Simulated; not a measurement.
Trends in the rock salt type: octet compounds

Level of theory: DFT PBE+D3(BJ), scalar-relativistic, plane waves, PAW. All cells share a 420 eV cutoff and Γ-centred k meshes spaced at most about 0.3 Å⁻¹ (about 0.25 or finer for metals, 2π included). No spin polarisation.

Energies over the elements count from the elements' standard structures at the same level (Cl₂ as a molecule), with no fitted energy shifts. The references include black phosphorus and crystalline Hg.

All take the rock salt type, Fm-3m (No. 225), relaxed alike; it needn't be the stable form of each. The radius is the covalent radius averaged over the atoms; ΔX is the difference between the highest and lowest Pauling electronegativity.

```csv
compound,source,radius (Å),ΔX,a (Å),V (Å³/atom),shortest distance (Å),gap on mesh (eV),ΔE_f (eV/atom),over the lowest form computed (meV/atom),forms computed
InP,COD,1.245,0.41,5.469,20.44,2.73,0,-0.03,166,3
NaCl,"Materials Project, matches COD",1.340,2.23,5.581,21.73,2.79,5.23,-1.97,0,4
HgTe,COD,1.350,0.10,6.040,27.54,3.02,0,-0.05,44,4
CaSe,"Materials Project, matches COD",1.480,1.55,?,?,?,?,?,?,?
NaI,"Materials Project, matches COD",1.525,1.73,6.359,32.14,3.18,3.79,-1.31,0,4
KI,"Materials Project, matches COD",1.710,1.84,7.002,42.91,3.50,4.03,-1.52,0,2
```

Q: Fit the lattice constant a against the radius and estimate it for CaSe.

A: Over the 5 rows the mean radius is 1.43400 Å and the mean lattice constant a is 6.0902 Å. The sums of products of deviations are S_xx = 0.1361 and S_xy = 0.4456, so the slope is 0.4456/0.1361 = 3.274 (r = 0.97, rms misfit 0.136 Å). At 1.480 Å the line gives 6.0902 + (3.274) × (1.480 − 1.43400) = 6.241 Å. The computed value is 5.871 Å, so the line is off by +0.370 Å, more than the largest miss among the fitted rows (0.225 Å), so the trend is a weak guide for this row.

Q: Do the same for the formation energy, against ΔX.

A: Over the 5 rows the mean ΔX is 1.2620 and the mean formation energy is -0.976 eV/atom. The sums of products of deviations are S_xx = 3.566 and S_xy = -3.315, so the slope is -3.315/3.566 = -0.9296 (r = -0.99, rms misfit 0.12 eV/atom). At 1.55 the line gives -0.976 + (-0.9296) × (1.55 − 1.2620) = -1.24 eV/atom. The computed value is -2.10 eV/atom, so the line is off by +0.86 eV/atom, more than the largest miss among the fitted rows (0.15 eV/atom), so the trend is a weak guide for this row. Series like this were kept mostly where the rows, the open one included, follow a line; many others don't.

The computed row in full:

```tsv
compound	source	radius (Å)	ΔX	a (Å)	V (Å³/atom)	shortest distance (Å)	gap on mesh (eV)	ΔE_f (eV/atom)	over the lowest form computed (meV/atom)	forms computed
CaSe	Materials Project, matches COD	1.480	1.55	5.871	25.29	2.94	1.98	-2.10	0	2
```

Spin–orbit coupling, which can matter for Hg, I and Te, is left out. Kohn–Sham gaps at this level usually fall short of measured ones. The missing spin–orbit coupling can work the other way here. Cells held in a type by symmetry can be saddle points. Some candidate types were left out of the draw beforehand, so a known form may be missing.
